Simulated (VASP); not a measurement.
A run of VASP 6.6.1:

The input INCAR:

```
PREC = Accurate
ENCUT = 520
EDIFF = 1E-8
ISMEAR = -1
SIGMA = 0.02
LREAL = False
LASPH = True
NELM = 60
ALGO = Fast
ISIF = 2
LWAVE = False
LCHARG = False
GGA = PE
LEFG = True
NBANDS = 63
```

File KPOINTS:

```
Automatic mesh
0
Gamma
  6 6 6
```

POSCAR

```
Hf3N4
1.0
    0.0000000000      4.5084941700      4.5084941700
    4.5084941700      0.0000000000      4.5084941700
    4.5084941700      4.5084941700      0.0000000000
Hf N
6 8
Direct
    0.1250000000      0.1250000000      0.6250000000
    0.1250000000      0.1250000000      0.1250000000
    0.7500000000      0.7500000000      0.7500000000
    0.1250000000      0.6250000000      0.1250000000
    0.5000000000      0.5000000000      0.5000000000
    0.6250000000      0.1250000000      0.1250000000
    0.3672131233      0.3672131233      0.8983606300
    0.3672131233      0.8983606300      0.3672131233
    0.8983606300      0.3672131233      0.3672131233
    0.3672131233      0.3672131233      0.3672131233
    0.8827868767      0.8827868767      0.8827868767
    0.3516393700      0.8827868767      0.8827868767
    0.8827868767      0.8827868767      0.3516393700
    0.8827868767      0.3516393700      0.8827868767
```

Potentials or basis: VASP PAW PBE potentials, release 64 (Hf_pv, N).

Command:

```bash
$ cat potpaw_PBE.64/Hf_pv/POTCAR potpaw_PBE.64/N/POTCAR > POTCAR
$ mpirun -np 1 vasp_std > vasp.out
```

Hardware: 1 thread of Intel(R) Xeon(R) 6975P-C (Granite Rapids) (shared host).

Task: How long does it take, and how much memory?

Result: Run time: 3.1 min on 1 thread of Intel(R) Xeon(R) 6975P-C (Granite Rapids), with other jobs on the host, peak memory 0.38 GiB. Counts: scf iterations 22, k points 16.
